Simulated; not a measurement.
YTe:

```
Te Y
1.0
     0.00000    3.04000    3.04000
     3.04000    0.00000    3.04000
     3.04000    3.04000    0.00000
Te Y
1 1
Direct
  0.00000 0.00000 0.00000
  0.50000 0.50000 0.50000
```

| Item | Value |
| --- | --- |
| Program | unnamed code |
| Task | relaxation of cell and atoms |
| Functional | r2SCAN |
| Potentials or basis | built-in PAW |
| Cutoff | 500 eV (not typed: the program's choice for these potentials) |
| k mesh | 8 × 8 × 8 |
| Occupations | fermi-dirac, width 0.05 eV |
| Spin | no spin polarisation |
| Hubbard terms | Y d U = 1 eV |

At the start: volume 28.09 Å³/atom.

How do energy, volume and symmetry change on relaxing?

It ends after 5 steps and the volume is 29.75 Å³/atom (+5.9 %); space group Fm-3m (No. 225, to 0.05 Å).

The path:
```
step  energy change (eV)  largest force (eV/Å)  volume (Å³)
   1              0.0000                0.0000        56.19
   2             -0.0045                0.0000        62.97
   3             -0.0400                0.0000        59.85
   4             -0.0404                0.0000        59.50
   5             -0.0410                0.0000        59.50
```

Final structure:
```
CELL_PARAMETERS angstrom
0.00000 3.09862 3.09862
3.09862 0.00000 3.09862
3.09862 3.09862 0.00000
ATOMIC_POSITIONS crystal
Te 0.00000 0.00000 0.00000
Y 0.50000 0.50000 0.50000
```

Caveat: the plane-wave basis is chosen anew once the cell has moved, so the energies of steps on either side of that aren't comparable; U without spin polarisation on a metal has little footing; the PAW data sets come from PBE, with cores solved anew for the run's functional, which leaves a small shift of forces and pressure; the U is typed as a test and isn't derived for this compound.

The r2SCAN+U cell relaxation behind this (2 atoms in its input) needed 20 s (wall time) on 2 threads of Arm Neoverse V1, with a peak memory of 0.54 GiB. Command: `dft run input.yaml --threads 2 --pin off --max-ram 5632MiB --backend cpu --events-out ev --progress --plain --runs-dir out`. The host was shared with other jobs. The program was a development build.
